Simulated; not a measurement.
Computed with DFT PBE, scalar-relativistic, plane waves, PAW, and for the lanthanide a 4f-in-core norm-conserving potential. Settings: cutoff 690 eV, Γ-centred meshes spaced at most about 0.3 Å⁻¹, and about 0.25 Å⁻¹ or finer for metals (2π included), Gaussian smearing. No spin polarisation.

Each guess is relaxed in cell and atoms at zero pressure, on a coarse mesh first where it starts far from rest and then on a converged one. The steps can't lower the symmetry of the start, but it can rise. Energies are static (0 K, no zero-point motion).

Two unrelaxed guesses for HoTe3:

A.

```cif
data_structure
_symmetry_space_group_name_H-M 'P6_3/mmc'
_symmetry_Int_Tables_number 194
_cell_length_a 7.8550
_cell_length_b 7.8550
_cell_length_c 6.0754
_cell_angle_alpha 90.000
_cell_angle_beta 90.000
_cell_angle_gamma 120.000
_cell_volume 324.64
loop_
_atom_site_label
_atom_site_type_symbol
_atom_site_symmetry_multiplicity
_atom_site_Wyckoff_symbol
_atom_site_fract_x
_atom_site_fract_y
_atom_site_fract_z
_atom_site_occupancy
Ho1 Ho 2 d 0.33333 0.66667 0.75000 1
Te1 Te 6 h 0.16821 0.33642 0.25000 1
```

B.

```cif
data_structure
_symmetry_space_group_name_H-M 'Im-3m'
_symmetry_Int_Tables_number 229
_cell_length_a 6.4503
_cell_length_b 6.4503
_cell_length_c 6.4503
_cell_angle_alpha 90.000
_cell_angle_beta 90.000
_cell_angle_gamma 90.000
_cell_volume 268.37
loop_
_atom_site_label
_atom_site_type_symbol
_atom_site_symmetry_multiplicity
_atom_site_Wyckoff_symbol
_atom_site_fract_x
_atom_site_fract_y
_atom_site_fract_z
_atom_site_occupancy
Ho1 Ho 2 a 0.00000 0.00000 0.00000 1
Te1 Te 6 b 0.50000 0.00000 0.00000 1
```

Question: Where do they end, and which end is lower?

Answer: B ends lower, by 51 meV/atom. A: P6_3/mmc at 40.6 Å³/atom → P6_3/mmc (Ni3Sn (D0_19) type) at 28.5 Å³/atom; B: Im-3m at 33.5 Å³/atom → Im-3m at 32.4 Å³/atom. Counting Te atoms around Ho (those within 1.25 times the shortest such distance or 1.15 times the sum of covalent radii, 1.27 where that leaves under three), the end of A has Ho 12 and the end of B has Ho 6. End of A. Conventional cell: a = 6.645 Å, c = 5.969 Å. Ho is surrounded by 12 Te at 3.32–3.50 Å; Te is surrounded by 2 Te at 3.18 Å, 4 Ho at 3.32–3.50 Å and 6 Te at 3.47–3.59 Å. End of B. Conventional cell: a = 6.375 Å. Ho is surrounded by 6 Te at 3.19 Å; Te is surrounded by 2 Ho at 3.19 Å and 4 Te at 3.19 Å.

Ends held by symmetry can be saddle points. Neither end is the lowest form computed: that has space group Cmcm (No. 63), is reached from a measured cell (COD) and lies 0.37 eV/atom below the better end. These runs have no spin–orbit coupling, which can matter for Te. In Im-3m an odd number of valence electrons (the lanthanide is held trivalent, its 4f shell in the core) allows no gap without spin; another valence of the lanthanide, a larger cell or a magnetic state could open one. Some structure types and database cells were kept out of the candidates from the start, so a known form may be missing.

The lanthanide is trivalent by construction, without f bands, f moments or other valences.
